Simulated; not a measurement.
A 3-atom cell of Rb2O (R-3m) from a materials database, relaxed with r2SCAN, was run in a PAW code under altered settings. All numbers are computed, without spin polarisation but where a row says otherwise.

```yaml
crystal:
  lattice:
    - [2.38302, 1.37584, 3.90512]
    - [-2.38302, 1.37584, 3.90512]
    - [0.00000, -2.75168, 3.90512]
  atoms:
    - { symbol: Rb, position: [0.24996, 0.24996, 0.24996] }
    - { symbol: Rb, position: [0.75004, 0.75004, 0.75004] }
    - { symbol: O, position: [0.00000, 0.00000, 0.00000] }
```

The base run's other keys:
```yaml
kpoints:
  mp_grid: { grid: [4, 4, 4] }
hamiltonian:
  xc: hse06
scf:
  occupations: { method: fixed }
  n_extra_bands: 4
```

It takes 14 iterations with 1459 plane waves at 420 eV and 13 k points, and leaves a mean stress of +0.31 GPa. The gap over this mesh is 2.683 eV. It ran on 4 threads of Arm Neoverse N1, on a shared host.

Outcomes, with energy and stress as changes against the base:

| setting | outcome | ΔF (meV/atom) | Δ mean stress (GPa) | gap on the mesh (eV) | iterations | wall time |
| --- | --- | --- | --- | --- | --- | --- |
| PBE hybrid, exx coeff 0.4, omega 0.3 1/Å | converged | – | -0.6 | 3.091 | 16 | 16 s |
| hamiltonian.xc: pbe0 | converged | – | -0.1 | 3.403 | 15 | 15 s |
| PBE hybrid, exx coeff 0.35, omega 0.3 1/Å | converged | – | -0.4 | 2.879 | 16 | 16 s |
| scf.exx.max_outer_iter: 1 | refused | – | – | – | – | 1.1 s |
| hamiltonian.dispersion: d3bj | converged | -329 | -2.1 | 2.683 | 14 | 16 s |

A dash marks a value that wasn't obtained or can't be compared. Stress is positive in compression. The base took 16 s.

- PBE hybrid, exx coeff 0.4, omega 0.3 1/Å. That is 40 % exact exchange, screened with ω = 0.3 1/Å, against HSE06's 25 % screened at 0.208 1/Å. The mean stress moves by -0.6 GPa and the gap on the mesh by +0.409 eV (to 3.091). Totals of different functionals aren't comparable.
- hamiltonian.xc: pbe0. The mean stress moves by -0.1 GPa and the gap on the mesh by +0.720 eV (to 3.403). It's another functional on the same cell, so totals aren't comparable.
- PBE hybrid, exx coeff 0.35, omega 0.3 1/Å. That is 35 % exact exchange, screened with ω = 0.3 1/Å, against HSE06's 25 % screened at 0.208 1/Å. The mean stress moves by -0.4 GPa and the gap on the mesh by +0.196 eV (to 2.879). Totals of different functionals aren't comparable.
- scf.exx.max_outer_iter: 1. The input is refused before any iteration. Error: invalid value for `scf.exx.max_outer_iter`: an exchange loop that starts behind the semilocal warm-up accepts no state before cycle 2, and this deck runs one: type 2 or more, or drop the key
- hamiltonian.dispersion: d3bj. The free energy moves by -329 meV an atom, the mean stress by -2.1 GPa and the gap on the mesh by 0.000 eV (to 2.683). A pairwise correction adds to energy, forces and stress and leaves the bands alone.

The program warns that its thresholds are loose for a hybrid's stress.

The meshes of the hybrids are coarse, so their gaps aren't converged to the digits shown.
